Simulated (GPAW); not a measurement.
Runs of GPAW 26.7.0 on PtSe2 (Sudovikovite). Symmetry: P-3m1, No. 164, trigonal system. The conventional cell has a = 3.724 Å, b = 3.724 Å, c = 5.062 Å, α = 90.00°, β = 90.00°, γ = 120.00°. Around Pt (site symmetry -3m) lie 6 Se at 2.49 Å. Around Se (site symmetry 3m) lie 3 Pt at 2.49 Å. 

```csv
task,level,potentials or basis,spin,cell,optimizer,fmax,max steps,target pressure,band path,gap on the mesh (eV),pressure (GPa),relaxed volume (Å³/atom),largest force (eV/Å)
relaxation of cell and atoms,revPBE,"the program's PAW data sets (release 1.2.1) made for this functional, pw",off,relaxed to 10 GPa,BFGS,0.02 eV/Å,40,10 GPa,-,none,10.0,-,0.01
relaxation of cell and atoms,revPBE+D4,"the program's PAW data sets (release 1.2.1) made for this functional, pw",off,relaxed,LBFGS,0.02 eV/Å,40,-,-,none,0.0,(b),0.01
band structure,SOGGA,"PAW data sets generated in the run's folder for this functional, pw","SOC, no magnetisation",as given,-,-,-,-,"GMKGALHA,LM,KH",-,2.0,-,0.35
relaxation of cell and atoms,BLYP+D3(BJ),"PAW data sets generated in the run's folder for this functional, pw",off,relaxed,LBFGS,0.02 eV/Å,100,-,-,none,0.1,(a),0.01
band structure,PBEint,"PAW data sets generated in the run's folder for this functional, pw","SOC, no magnetisation",as given,-,-,-,-,"GMKGALHA,LM,KH",-,3.2,-,0.38
relaxation of cell and atoms,r2SCAN+D3(BJ),"GPAW PAW data sets (gpaw-data 1.2.1), pw",off,relaxed,BFGS,0.02 eV/Å,100,-,-,none,0.1,20.88,0.01
```

Alike in all rows: k mesh 6 × 6 × 4; cutoff (eV) 600; smearing fermi-dirac 0.05 eV.

Q: Fill in the values left out.

A: (a) 20.02; (b) 19.38.

Caveats: the real-space grid changes only in steps as the cell moves (some runs); pairwise dispersion overbinds metals, which lowers pressure and volume (some runs); spin-orbit coupling was added after a scalar SCF, so levels and gaps hold it while energy, forces, pressure and moments don't (some runs); this program's spin-orbit splittings come out too wide for heavy elements (some runs); the PAW data sets were made with another functional, which shifts forces and pressure a little (some runs).

A k mesh can miss the band edges, and rows without SOC leave out spin-orbit coupling on Pt, Se.

A gap of «none» marks a metal or a gap under the smearing width.

Wall times with 3 atoms in the input: SOGGA band structure, 46 s; PBEint band structure, 57 s; BLYP+D3(BJ) cell relaxation, 92 s; revPBE cell relaxation, 1.8 min; revPBE+D4 cell relaxation, 3.1 min; r2SCAN+D3(BJ) cell relaxation, 12 min. They ran on one thread of various AMD EPYC and Intel Xeon processors. This isn't a like-for-like benchmark. The hosts were shared, so the times are rough.
